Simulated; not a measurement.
FeSi2 (Linzhiite):

```xyz
3
Lattice="2.6840 0.0000 0.0000 0.0000 2.6840 0.0000 0.0000 0.0000 5.1280" Properties=species:S:1:pos:R:3 pbc="T T T"
Fe    0.0000    0.0000    0.0000
Si    1.3420    1.3420    3.7434
Si    1.3420    1.3420    1.3846
```

Alike in all runs: program unnamed; functional PBE; potentials or basis built-in PAW; cutoff 420 eV (not typed: the program's choice for these potentials); k mesh 8 × 8 × 5; occupations fermi-dirac, width 0.05 eV.

Starts and where they ended:

```csv
start,free energy over the lowest (meV/atom),net moment (μB),site or absolute moments (μB),gap
"collinear spin, ferromagnetic start of up to 3.8 μB; fixed moment 3.8",1118.5,3.80,Fe +2.66; Si +0.23,-
"collinear spin, ferromagnetic start of up to 3 μB; fixed moment 3",690.5,3.00,Fe +2.29; Si +0.14,-
"collinear spin, ferromagnetic start of up to 6 μB; fixed moment 6",2734.1,6.00,Fe +3.45; Si +0.54,-
"collinear spin, ferromagnetic start of up to 2.2 μB; fixed moment 2.2",351.6,2.20,Fe +1.81; Si +0.07,-
"collinear spin, ferromagnetic start of up to 1.5 μB; fixed moment 1.5",160.7,1.50,Fe +1.33; Si +0.02,-
"collinear spin, program default start; fixed moment 0",0.0,0.00,-,-
"collinear spin, ferromagnetic start of up to 0.8 μB; fixed moment 0.8",61.9,0.80,Fe +0.73; Si +0.00,-
"collinear spin, ferromagnetic start of up to 4.5 μB; fixed moment 4.5",1562.8,4.50,Fe +2.97; Si +0.32,-
```

All polarised runs hold their moment fixed, so the table maps the energy against it. A still lower state may exist.

Caveats: the total moment is fixed, so each spin has its own Fermi level; forces of over 1 eV/Å show positions far from the minimum, so gaps and moduli don't describe the material at rest (some runs).

Run times: 8 timed runs behind this (PBE single point; inputs of 3 atoms) needed 0.99 to 3.2 s of wall time each (median 2.4 s), on 2 threads of Arm Neoverse V2. Launch command: `dft run input.yaml --threads 2 --pin off --max-ram 5632MiB --backend cpu --events-out ev --progress --plain --runs-dir out`. The hosts were shared, so the times are rough. The program was a development build.
